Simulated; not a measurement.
KCoF3:

```
Co K F
1.0
     4.07100    0.00000    0.00000
     0.00000    4.07100    0.00000
     0.00000    0.00000    4.07100
Co K F
1 1 3
Direct
  0.50000 0.50000 0.50000
  0.00000 0.00000 0.00000
  0.50000 0.50000 0.00000
  0.50000 0.00000 0.50000
  0.00000 0.50000 0.50000
```

Alike in all runs: program unnamed; functional r2SCAN; potentials or basis built-in PAW; cutoff 500 eV (not typed: the program's choice for these potentials); k mesh 5 × 5 × 5; occupations fermi-dirac, width 0.05 eV; hubbard terms Co d U = 3 eV.

The same cell was started in several ways:

| start | free energy over the lowest (meV/atom) | net moment (μB) | site or absolute moments (μB) | gap |
| --- | --- | --- | --- | --- |
| collinear spin, ferromagnetic start of up to 2 μB | 0.0 | 3.00 | Co +2.66; K -0.00; F +0.05 | 3.90 eV |
| no spin polarisation | 529.6 | - | - | none (metal or under the smearing width) |
| collinear spin, random start of up to 1.64 μB | 0.0 | -3.00 | Co -2.66; K +0.00; F -0.05 | 3.90 eV |

Allowing spin polarisation gains 530 meV/atom. A still lower state may exist.

Caveats: the magnetic or orbital state may not be the lowest (some runs); odd divisions of the mesh miss points on the zone boundary, where band edges often lie, so the gap on the mesh can be too wide (some runs); a cell with one magnetic atom can't hold antiferromagnetic order, which such compounds often take (some runs); an odd number of electrons without spin polarisation forces a metal (some runs); a magnetic or distorted state may lie lower (some runs); U without spin polarisation on a metal has little footing (some runs).

Run times: 3 timed runs behind this (r2SCAN+U single point; inputs of 5 atoms) took 5.9 to 82 s of wall time each, on 2 threads of Arm Neoverse V1. Launch command: `dft run input.yaml --threads 2 --pin off --max-ram 5632MiB --backend cpu --events-out ev --progress --plain --runs-dir out`. The hosts were shared, so the times are rough. The program was a development build.
